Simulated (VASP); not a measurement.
TiSi under changes of volume

One of the cells (14.978 Å³/atom); the others are scaled copies at fixed shape and fractional positions:

```
CELL_PARAMETERS angstrom
3.82411 0.00000 0.00000
0.00000 1.81866 2.15365
0.00000 -1.81866 2.15365
ATOMIC_POSITIONS crystal
Ti 0.00000 0.04484 0.04484
Si 0.50000 0.55666 0.55666
```

The cell comes from a database or a generator and needn't be the stable form of this composition.

- Program: VASP 6.6.1
- Functional: PBE
- Potentials or basis: VASP PAW PBE potentials, release 64 (Ti_sv, Si)
- Cutoff: 520 eV
- k mesh: 7 × 10 × 10
- Occupations: fermi-dirac, width 0.05 eV
- Spin: no spin polarisation

| volume (Å³/atom) | energy over the lowest point (meV/atom) | pressure (GPa) | largest force (eV/Å) |
| --- | --- | --- | --- |
| 13.803 | ? | ? | ? |
| 14.097 | 7.82 | 5.8 | 0.058 |
| 14.391 | 0.00 | 2.7 | 0.051 |
| 14.978 | 0.42 | -2.8 | 0.038 |
| 15.272 | 7.65 | -5.1 | 0.032 |
| 15.566 | 18.96 | -7.2 | 0.026 |

Q: What does the run at 13.803 Å³/atom give?

A: Energy over the lowest point 21.73 meV/atom; pressure 9.3 GPa; largest force 0.064 eV/Å.

Worked out: A Birch-Murnaghan fit of order 3 (a polynomial in V^(-2/3)) to the other rows has its minimum at 14.67 Å³/atom with B0 = V·E''(V) = 137 GPa and B' = 4.1 at fixed shape and positions, which overstates the stiffness. It gives 21.78 meV/atom at 13.803 Å³/atom, against the run's 21.73, and -dE/dV = 9.4 GPa, against 9.3.

Energies are extrapolated to zero smearing.

Cost: 6 timed runs behind this (PBE equation of state; inputs of 2 atoms) took 22 to 30 s of wall time each (median 26 s), on one MPI rank of Intel Xeon 6975P-C (Granite Rapids). Launch command: `mpirun -np 1 vasp_std > vasp.out`. The hosts were shared with other jobs.
